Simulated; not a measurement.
The system is EuMn2P2.

```
Eu Mn P
1.0
     4.14300    0.00000    0.00000
    -2.07150    3.58794    0.00000
     0.00000    0.00000    7.03400
Eu Mn P
1 2 2
Cartesian
  0.0000 0.0000 0.0000
  2.0715 1.1960 2.6729
  0.0000 2.3920 4.3611
  2.0715 1.1960 5.2052
  0.0000 2.3920 1.8288
```

Base run:

| Property | Result |
| --- | --- |
| Program | unnamed code |
| Functional | PBEsol |
| Potentials or basis | built-in PAW |
| Cutoff | 420 eV (not typed: the program's choice for these potentials) |
| k mesh | 8 × 8 × 4 |
| Occupations | fermi-dirac, width 0.05 eV |
| Spin | collinear spin, ferromagnetic start |
| Starting moments | [7.0, 4.0, 4.0, 0.0, 0.0] μB |
| Hubbard terms | Eu f U = 8 eV, Mn d U = 8 eV |

Its results: band gap on the k mesh none (metal or under the smearing width); pressure 6.1 GPa; net moment 16.97 μB per cell; site moments Eu +6.91; Mn +4.47; P -0.06 μB; largest force 0.776 eV/Å.

Problem. The run is repeated on the same cell with these changes: hubbard terms from Eu f U = 8 eV, Mn d U = 8 eV to Eu f U = 3 eV, Mn d U = 3 eV. What comes out?

Solution. Band gap on the k mesh none (metal or under the smearing width); pressure 0.2 GPa; net moment 16.59 μB per cell; site moments Eu +6.85; Mn +4.24; P -0.02 μB; largest force 0.487 eV/Å.

Caveats: the magnetic or orbital state may not be the lowest; spin-orbit coupling is left out, which moves the levels of the heavy elements; only a ferromagnetic start was run, and an antiferromagnetic order may lie lower in energy; the PAW data sets come from PBE, with cores solved anew for the run's functional, which leaves a small shift of forces and pressure.

Timing: of two timed runs behind this (PBEsol+U band structure; inputs of 5 atoms), the shorter took 15 s of wall time and the longer 16 s, on 2 threads of Intel Xeon 6975P-C (Granite Rapids). Launch command: `dft run input.yaml --threads 2 --pin off --max-ram 5632MiB --backend cpu --events-out ev --progress --plain --runs-dir out`. The hosts were shared, so the times are rough. The program was a development build.
